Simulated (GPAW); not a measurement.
Runs of GPAW 26.7.0 on HgS. It takes space group F-43m (No. 216, cubic). The conventional cell has a = 5.852 Å, b = 5.852 Å, c = 5.852 Å, α = 90.00°, β = 90.00°, γ = 90.00°. Hg (site symmetry -43m) has 4 S at 2.53 Å as nearest neighbours. S (site symmetry -43m) has 4 Hg at 2.53 Å as nearest neighbours. Measurements of this composition are mostly on another form, of space group No. 152.

| task | level | potentials or basis | spin | cell | k mesh | smearing | band path | band points | spin axis theta (degrees) | spin axis phi (degrees) | soc after scf | gap on the mesh (eV) | pressure (GPa) | relaxed volume (Å³/atom) |
| --- | --- | --- | --- | --- | --- | --- | --- | --- | --- | --- | --- | --- | --- | --- |
| band structure | PBE | GPAW PAW data sets (gpaw-data 1.2.1), pw | SOC, no magnetisation | as given | 6 × 6 × 6 | fermi-dirac 0.05 eV | GXWKGLUWLK,UX | 80 | 90 | 0 | second variation | (b) | 4.8 | - |
| relaxation of cell and atoms | PBE | GPAW PAW data sets (gpaw-data 1.2.1), pw | off | relaxed | 8 × 8 × 8 | fermi-dirac 0.05 eV | - | - | - | - | - | none | 0.0 | 27.10 |
| relaxation of cell and atoms | revPBE | the program's PAW data sets (release 1.2.1) made for this functional, pw | off | relaxed | 8 × 8 × 8 | fermi-dirac 0.05 eV | - | - | - | - | - | none | 0.0 | 27.97 |
| band structure | PBE | GPAW PAW data sets (gpaw-data 1.2.1), pw | off | as given | 8 × 8 × 8 | fermi-dirac 0.05 eV | GXWKGLUWLK,UX | 80 | - | - | - | - | 4.8 | - |
| single point | PBE | GPAW PAW data sets (gpaw-data 1.2.1), pw | off | as given | 8 × 8 × 8 | gaussian 0.011 eV | - | - | - | - | - | none | 4.8 | - |
| relaxation of cell and atoms | LDA | the program's PAW data sets (release 1.2.1) made for this functional, pw | off | relaxed | 8 × 8 × 8 | fermi-dirac 0.05 eV | - | - | - | - | - | none | 0.0 | (a) |
| band structure | PBEsol | PAW data sets generated in the run's folder for this functional, pw | off | as given | 8 × 8 × 8 | fermi-dirac 0.05 eV | GXWKGLUWLK,UX | 80 | - | - | - | - | 1.4 | - |
| relaxation of cell and atoms | RPBE | the program's PAW data sets (release 1.2.1) made for this functional, pw | off | relaxed | 8 × 8 × 8 | fermi-dirac 0.05 eV | - | - | - | - | - | none | -0.1 | 28.31 |

Alike in all rows: cutoff (eV) 600.

Problem. Fill in the values left out.

Solution. (a) 24.71; (b) 0.12.

Caveats: the real-space grid changes only in steps as the cell moves (some runs); spin-orbit coupling is left out, which moves the levels of the heavy elements (some runs); spin-orbit coupling was added after a scalar SCF, so levels and gaps hold it while energy, forces, pressure and moments don't (some runs); this program's spin-orbit splittings come out too wide for heavy elements (some runs); the mesh misses the band edges, which the band path finds closer together (some runs); the volume moved by +12 % from the deposited cell, more than functionals usually miss (some runs); the volume moved by +13 % from the deposited cell, more than functionals usually miss (some runs).

A k mesh can miss the band edges, and rows without SOC leave out spin-orbit coupling on Hg.

A gap of «none» marks a metal or a gap under the smearing width.

Wall time of the runs with 2 atoms in the input: PBE single point, 18 s; LDA cell relaxation, 44 s; PBE band structure (2 runs), 47 to 53 s each; PBEsol band structure, 59 s; PBE cell relaxation, 2.8 min; revPBE cell relaxation, 2.9 min; RPBE cell relaxation, 2.9 min. They ran on one thread of Arm Neoverse V1. The times give a sense of scale, and aren't a controlled comparison. The hosts were shared with other jobs, which can slow a run.
